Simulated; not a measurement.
ThIn3:

```xyz
4
Lattice="4.9600 0.0000 0.0000 0.0000 4.9600 0.0000 0.0000 0.0000 4.9600" Properties=species:S:1:pos:R:3 pbc="T T T"
Th    0.0000    0.0000    0.0000
In    2.4800    2.4800    0.0000
In    2.4800    0.0000    2.4800
In    0.0000    2.4800    2.4800
```

- Program: an electronic-structure code
- Task: single point
- Functional: PBE
- Potentials or basis: built-in PAW
- Cutoff: 420 eV (not typed: the program's choice for these potentials)
- k mesh: 6 × 6 × 6
- Occupations: fermi-dirac, width 0.05 eV
- Spin: no spin polarisation

On this cell: pressure -6.3 GPa; largest force zero by symmetry; band gap on the k mesh none (metal or under the smearing width).

The same run follows on a disturbed copy (atoms moved at random, drawn with an rms of 0.05 Å):

```
Th In
1.0
     4.96000    0.00000    0.00000
     0.00000    4.96000    0.00000
     0.00000    0.00000    4.96000
Th In
1 3
Direct
  0.00083 0.00985 0.00241
  0.50043 0.50613 0.00354
  0.49284 0.99811 0.49998
  0.99533 0.49659 0.49838
```

Task: What does the disturbed cell give?

Result: The energy (extrapolated to zero smearing) moves by +1.8 meV/atom; pressure -6.3 GPa; largest force 0.181 eV/Å; band gap on the k mesh none (metal or under the smearing width).

Forces on the atoms (eV/Å):
```
Th  -0.075 -0.151 -0.065
In  -0.011  0.012 -0.029
In   0.084  0.007  0.037
In   0.002  0.132  0.058
```

Caveats: spin-orbit coupling is left out, which moves the levels of the heavy elements.

Timing: of two timed runs behind this (PBE single point; inputs of 4 atoms), the shorter needed 5.6 s of wall time and the longer 23 s, on 2 threads of Arm Neoverse V2. Launch command: `dft run input.yaml --threads 2 --pin off --max-ram 5120MiB --backend cpu --events-out ev --progress --plain --runs-dir out`. The hosts were shared, so the times are rough. The program was a development build.
